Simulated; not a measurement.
## GeSe: band structure with PBE

The system is GeSe.

```
Se Ge
1.0
    10.79000    0.00000    0.00000
     0.00000    3.82000    0.00000
     0.00000    0.00000    4.38000
Se Ge
4 4
Direct
  0.14800 0.25000 0.50300
  0.64800 0.25000 0.99700
  0.35200 0.75000 0.00300
  0.85200 0.75000 0.49700
  0.87900 0.25000 0.10600
  0.37900 0.25000 0.39400
  0.62100 0.75000 0.60600
  0.12100 0.75000 0.89400
```

```yaml
Program: an electronic-structure code
Task: band structure
Functional: PBE
Potentials_or_basis: built-in PAW
Cutoff: "420 eV (not typed: the program's choice for these potentials)"
k_mesh: 3 × 7 × 6
Occupations: fermi-dirac, width 0.05 eV
Spin: no spin polarisation
Path: "[[\"G\", \"X\", \"S\", \"Y\", \"G\", \"Z\", \"U\", \"R\", \"T\", \"Z\"], [\"Y\", \"T\"], [\"U\", \"X\"], [\"S\", \"R\"]]"
Points_for_each_segment_of_the_path: 10
```

- Pressure: 3.2 GPa
- Largest force: 0.252 eV/Å
- Band gap on the k mesh: 0.64 eV, indirect (least direct gap 0.74 eV)
- Band gap along the path: 0.65 eV, indirect (least direct gap 0.74 eV)

Forces on the atoms (eV/Å):
```
Se  -0.250  0.000 -0.028
Se  -0.250  0.000  0.028
Se   0.250  0.000 -0.028
Se   0.250  0.000  0.028
Ge   0.197  0.000 -0.028
Ge   0.197  0.000  0.028
Ge  -0.197  0.000 -0.028
Ge  -0.197  0.000  0.028
```

Stress tensor (GPa, compression positive):
```
3.83 0.00 0.00
0.00 3.18 0.00
0.00 0.00 2.58
```

Levels at the corners of the path, in eV from the valence-band top:
```csv
point,band 58,band 59,band 60,band 61,band 62,band 63
Γ,-1.09,-0.81,-0.08,0.65,2.67,2.76
X,-1.47,-1.21,-1.21,1.16,1.16,1.24
S,-2.26,-1.55,-1.55,2.98,2.98,3.29
Y,-1.00,-0.38,-0.38,1.36,1.36,2.11
Γ,-1.09,-0.81,-0.08,0.65,2.67,2.76
Z,-1.63,-0.39,-0.39,2.37,2.37,2.53
U,-1.60,-1.60,-1.60,1.50,1.50,1.50
R,-1.49,-1.49,-1.49,2.57,2.57,2.57
T,-0.63,-0.47,-0.47,1.40,1.40,2.07
Z,-1.63,-0.39,-0.39,2.37,2.37,2.53
Y,-1.00,-0.38,-0.38,1.36,1.36,2.11
T,-0.63,-0.47,-0.47,1.40,1.40,2.07
U,-1.60,-1.60,-1.60,1.50,1.50,1.50
X,-1.47,-1.21,-1.21,1.16,1.16,1.24
S,-2.26,-1.55,-1.55,2.98,2.98,3.29
R,-1.49,-1.49,-1.49,2.57,2.57,2.57
```

Wall time 15 s on 4 threads of Intel(R) Xeon(R) Platinum 8375C CPU @ 2.90GHz (Ice Lake), on a shared host, peak memory 1.2 GiB.
